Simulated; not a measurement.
# BW$_{2}$: computed properties

The calculation used an electronic-structure code, DFT PBE, scalar-relativistic, plane waves, PAW.

Plane waves to 420 eV, a k mesh through Γ of 10×10×10 on the computed 6-atom cell and Gaussian smearing (0.10 eV); no spin polarisation.

The structure is relaxed at this level of theory with its symmetry kept. Whether it is the stable form of this composition wasn't checked.

```yaml
crystal:
  lattice:
    - [-2.78998, 2.78998, 2.39520]
    - [2.78998, -2.78998, 2.39520]
    - [2.78998, 2.78998, -2.39520]
  atoms:
    - { symbol: B, position: [0.25000, 0.25000, 0.00000] }
    - { symbol: B, position: [0.75000, 0.75000, 0.00000] }
    - { symbol: W, position: [0.67013, 0.17013, 0.84026] }
    - { symbol: W, position: [0.17013, 0.32987, 0.50000] }
    - { symbol: W, position: [0.32987, 0.82987, 0.15974] }
    - { symbol: W, position: [0.82987, 0.67013, 0.50000] }
```

```
Space group                                                       : I4/mcm (No. 140)
Volume per atom                                                   : 12.43 Å³
Formation energy from the elements' standard states (uncorrected) : -0.263 eV/atom
Kohn–Sham band gap                                                : none (metal)
Density of states at the Fermi level                              : 3.58 states/eV per cell
Löwdin character within 0.5 eV of the Fermi level                 : W 5d 88 %
Bader charges (e)                                                 : B (2 in the cell) -0.98, W (4 in the cell) 0.49
```

Spin-orbit coupling is left out, which matters for the bands of heavy elements.

Run times: 3 timed runs behind this needed 0.82 to 52 s of wall time each, on 1 to 8 threads of Arm Neoverse V2 (where recorded). Among them: PBE single point, 52 s on 2 threads. Launch command of the longest: `dft run input.yaml --threads 2 --pin off --max-ram 5120MiB --backend cpu --events-out ev --progress --plain --runs-dir out`. Some hosts were shared, and the program was a development build.
